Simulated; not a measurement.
Crystal: YHSe.

```xyz
3
Lattice="3.8409 0.0000 0.0000 -1.9205 3.3263 0.0000 0.0000 0.0000 3.9155" Properties=species:S:1:pos:R:3 pbc="T T T"
Y     0.0000    0.0000    0.0000
Se    1.9205    1.1088    1.9578
H     0.0000    2.2176    0.0000
```

The cell comes from a database or a generator and needn't be the stable form of this composition.

Base run:

```yaml
Program: an electronic-structure code
Functional: LDA
Potentials_or_basis: built-in PAW
Cutoff: "420 eV (not typed: the program's choice for these potentials)"
k_mesh: 5 × 5 × 4
Occupations: fermi-dirac, width 0.05 eV
Spin: no spin polarisation
```

Its results: band gap on the k mesh 1.36 eV, indirect (least direct gap 1.74 eV); pressure -5.5 GPa.

Task: The run is repeated on the same cell with these changes: functional from LDA to r2SCAN0; cutoff from 420 eV (not typed: the program's choice for these potentials) to 500 eV (not typed: the program's choice for these potentials). What comes out?

Result: Band gap on the k mesh 3.29 eV, indirect (least direct gap 3.70 eV); pressure -0.6 GPa.

r2SCAN0 gives the wider gap, since exact exchange removes part of the self-interaction.

Caveats: the PAW data sets come from PBE, with cores solved anew for the run's functional, which leaves a small shift of forces and pressure; the thresholds are loose for stress (some runs).

Wall times with 3 atoms in the input: LDA band structure, 5.8 s; r2SCAN0 band structure, 3.5 min. They ran on 2 threads of Arm Neoverse V1. Launch command: `dft run input.yaml --threads 2 --pin off --max-ram 5632MiB --backend cpu --events-out ev --progress --plain --runs-dir out`. This isn't a like-for-like benchmark. The hosts were shared with other jobs. The program was a development build.
